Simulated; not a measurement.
# Settings compared: In2HgSe4

The input file (plane waves):

```yaml
crystal:
  lattice:
    - [0.0, 5.853878, 0.0]
    - [5.853878, 0.0, 0.0]
    - [2.926939, 2.926939, -5.991998]
  atoms:
    - { symbol: Se, position: [0.367, 0.407, 0.726] }
    - { symbol: Se, position: [0.593, 0.093, 0.274] }
    - { symbol: Se, position: [0.907, 0.867, 0.726] }
    - { symbol: Se, position: [0.133, 0.633, 0.274] }
    - { symbol: Hg, position: [0.0, 0.0, 0.0] }
    - { symbol: In, position: [0.75, 0.25, 0.5] }
    - { symbol: In, position: [0.5, 0.5, 0.0] }
  symmetry: { tolerance: 0.0003 }
kpoints:
  mp_grid: { grid: [4, 4, 4], shift: [0, 0, 0] }
magnetization:
  spin_polarized: false
scf:
  occupations: { method: fermi_dirac }
hamiltonian:
  pseudopotentials: { kind: paw }
  xc: pbe
basis:
  ecutwfc: 420
output:
  forces: true
  stress: true
  eigenvalues: true
  write_density: true
  write_potential: true
  elf: true
  volumetric_format: npy
relax:
  max_steps: 40
  cell: {}
```

Run with:

```bash
dft run input.yaml --threads 1 --pin off --max-ram 2560MiB --backend cpu --events-out ev --progress --plain --runs-dir out
```

Origin of the cell: a database entry, scaled a little.

The smearing width isn't typed, so it takes its default of 0.1 eV.

Output of this run (shortened):

```
SCF iter   1: F=—  HF=-46888.632772 eV  Δρ=7.15e-4  dr2=1.26e-3  defer=1
SCF iter   2: F=—  HF=-46888.635326 eV  Δρ=3.86e-4  dr2=2.79e-4  defer=5
SCF iter   3: F=—  HF=-46888.635591 eV  Δρ=1.23e-4  dr2=3.00e-5  defer=5
SCF iter   4: F=—  HF=-46888.635661 eV  Δρ=4.27e-5  dr2=5.52e-6  defer=5
SCF iter   5: F=—  HF=-46888.635670 eV  Δρ=1.35e-5  dr2=4.42e-7  defer=5
SCF iter   6: F=-46888.635670 eV  HF=-46888.635670 eV  Δρ=4.89e-6  dr2=5.79e-8
relax step   1: F+E_penalty+E_count = -46888.635670 eV  Δ(F+E_penalty+E_count) = +0.000e0 eV  max|allowed force component| = 3.701e-1 eV/Å  Δτ_max = 0.0000 Å  P = +1.667 GPa  Ω = 205.333 Å³ […]
relax step   2: F+E_penalty+E_count = -46888.683325 eV  Δ(F+E_penalty+E_count) = -4.765e-2 eV  max|allowed force component| = 2.644e-1 eV/Å  Δτ_max = 0.0803 Å  P = -0.651 GPa  Ω = 216.561 Å³ […]
relax step   3: F+E_penalty+E_count = -46888.712490 eV  Δ(F+E_penalty+E_count) = -2.917e-2 eV  max|allowed force component| = 2.206e-2 eV/Å  Δτ_max = 0.0346 Å  P = -0.106 GPa  Ω = 213.958 Å³ […]
relax step   4: F+E_penalty+E_count = -46888.714127 eV  Δ(F+E_penalty+E_count) = -1.637e-3 eV  max|allowed force component| = 7.075e-3 eV/Å  Δτ_max = 0.0050 Å  P = +0.016 GPa  Ω = 213.200 Å³ […]
relax step   5: F+E_penalty+E_count = -46888.714349 eV  Δ(F+E_penalty+E_count) = -2.220e-4 eV  max|allowed force component| = 5.780e-3 eV/Å  Δτ_max = 0.0046 Å  P = +0.016 GPa  Ω = 213.523 Å³ […]
relax step   6: F+E_penalty+E_count = -46888.715640 eV  Δ(F+E_penalty+E_count) = -1.290e-3 eV  max|allowed force component| = 5.742e-3 eV/Å  Δτ_max = 0.0000 Å  P = +0.013 GPa  Ω = 213.523 Å³  stress off target by 1.59e-2 GPa […]
SCF 6 converged in 8 iterations: F = -46888.715640 eV  dr2 = 4.69e-12
basis re-selected at this cell: Δ(F+E_penalty+E_count) = -1.290e-3 eV, ΔP = -0.003 GPa vs the last step (what re-selecting the basis moved, of the pressure what is left beyond the Pulay corre […]
SCF converged after 8 iterations
Free energy (F): -46888.715640 eV
Harris-Foulkes:  -46888.715640 eV  (|F-HF|=2.91e-11)
Internal energy: -46888.712447 eV  (E = F + TS)
E sigma→0 (E₀):  -46888.714043 eV
Entropy (-TS):   -0.003193 eV (-0.456 meV/atom)
Fermi energy:    6.601292 eV
--- Per-component energies (eV) ---
  E_band       = -2277.679727
  E_kinetic    = 1558.753951
  E_local      = -16795.413797  (includes V_loc(G=0)·N_el)
  E_nonlocal   = -1573.427018
  E_hartree    = 7778.677772
  E_xc         = -1064.286147
  E_vxc        = -848.835822  (∫ρ·V_xc dr)
  E_paw        = -25902.217719  (= ΣΔE_a)
  E_vpaw       = -176.111204  (= ΣTr[D̂ρ^β])
  E_aug_tail   = -0.001422  (compensation charges beyond the density's cutoff)
  E_ewald      = -10890.798068
  E_smearing   = -0.003193  (= −TS)
  Σ components = -46888.715640   (vs F -46888.715640, Δ=0.00e0)
--- Forces (eV/Å), atoms counted from 1 ---
  atom   1  Se     0.005742     0.000916     0.004700
  atom   2  Se     0.000916    -0.005742    -0.004700
  atom   3  Se    -0.005742    -0.000916     0.004700
  atom   4  Se    -0.000916     0.005742    -0.004700
  atom   5  Hg    -0.000000    -0.000000     0.000000
  atom   6  In    -0.000000    -0.000000     0.000000
  atom   7  In    -0.000000    -0.000000     0.000000
  max |Σ_I F_I| component: 6.42e-17 eV/Å
--- Stress (GPa, compression-positive) ---
        0.015937      -0.000000      -0.000000
        0.000000       0.015937      -0.000000
       -0.000000      -0.000000       0.006397
  P = ⅓ Tr σ = 0.0128 GPa (0.128 kbar)
--- Relaxed structure (5 steps of the walk, 5 accepted, 1 SCFs on fresh bases) ---
  F+E_penalty+E_count = -46888.715640 eV   max|allowed force component| = 5.742e-3 eV/Å   (the final SCF, on the basis selected at the relaxed cell)
  cell:  # Å, volume = 213.5226 Å³
    - [0.0, 6.013653, 0.0]
    - [6.013653, 0.0, 1.362e-17]
    - [3.006826, 3.006826, -5.904282]
  atoms:
    - { symbol: Se, position: [0.374300, 0.410824, 0.725832] }
    - { symbol: Se, position: [0.589176, 0.100131, 0.274168] }
    - { symbol: Se, position: [0.899869, 0.863344, 0.725832] }
    - { symbol: Se, position: [0.136656, 0.625700, 0.274168] }
    - { symbol: Hg, position: [1.680e-19, 1.151e-19, 0.0] }
    - { symbol: In, position: [0.75, 0.25, 0.5] }
    - { symbol: In, position: [0.5, 0.5, 0.0] }
```

The same input was run again with these changes:

1. `scf.occupations.method` fermi_dirac → gaussian; `scf.occupations.width` default → 0.01
2. `crystal.symmetry` { tolerance: 0.0003 } → { detect: false }; `scf.lower_state_search` default → light
3. `kpoints.mp_grid.grid` [4, 4, 4] → [2, 2, 2]
4. `basis.ecutrho_ratio` default → 0; `scf.max_iter` default → 100

```csv
run,end,SCF iterations,volume (Å³/atom),max force component (eV/Å),moment (μB),ΔE(σ→0) (meV/atom)
base,converged,39,30.50,0.006,–,0
1,converged,40,30.50,0.006,–,-0.13
2,converged,41,30.51,0.004,–,0.00
3,converged,39,30.93,0.001,–,23.49
4,input refused,0,–,–,–,–
```

Energies are compared only where functional, datasets, charge and starting cell are the same.

Not properties of the system: run 3 (too coarse or loose: `kpoints.mp_grid.grid` = [2, 2, 2]).

Caveats of the base run: no spin-orbit coupling, though heavy elements are present; the relaxation held the start's symmetry, so the end may be a saddle point.

Run 2: the displaced walk ended near the symmetry of the start; the program displaced the start to leave a saddle point.

Time of the base run: 120 s of wall time on 1 CPU thread(s) of a shared host, from the program's own first density.
